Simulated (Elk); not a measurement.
**Moving the functional in SnTe**

```cif
data_structure
_symmetry_space_group_name_H-M 'Fm-3m'
_symmetry_Int_Tables_number 225
_cell_length_a 6.3017
_cell_length_b 6.3017
_cell_length_c 6.3017
_cell_angle_alpha 90.000
_cell_angle_beta 90.000
_cell_angle_gamma 90.000
_cell_volume 250.25
loop_
_atom_site_label
_atom_site_type_symbol
_atom_site_symmetry_multiplicity
_atom_site_Wyckoff_symbol
_atom_site_fract_x
_atom_site_fract_y
_atom_site_fract_z
_atom_site_occupancy
Te1 Te 4 b 0.50000 0.00000 0.00000 1
Sn1 Sn 4 a 0.00000 0.00000 0.00000 1
```

Kept alike: task band structure; k mesh 7 × 7 × 7; occupations fermi-dirac, width 0.05 eV; no spin polarisation. Program: Elk, all-electron APW+lo. The mesh is that of the run's cell of 2 atoms. No spin-orbit coupling.

```csv
functional,band gap (eV)
LDA,0.105
PBE,0.099
PBEsol,0.142
TB-mBJ,0.132
```

Spin-orbit coupling, left out here, moves the band edges of heavy atoms and can close or invert small gaps. Gaps are the smaller of the mesh's and the band path's.

Question: What does the functional change here?

Answer: The band gap runs from 0.099 (PBE) to 0.142 eV (PBEsol). From PBE: LDA +0.006; PBEsol +0.043; TB-mBJ +0.033.

Wall time of the runs with 2 atoms in the input: LDA band structure, 13 s; PBEsol band structure, 14 s; PBE band structure, 14 s; TB-mBJ band structure, 96 s. They ran on 2 threads of Arm Neoverse V1. Launch command: `OMP_NUM_THREADS=2 elk`. This isn't a like-for-like benchmark. The hosts were shared with other jobs, which can slow a run.
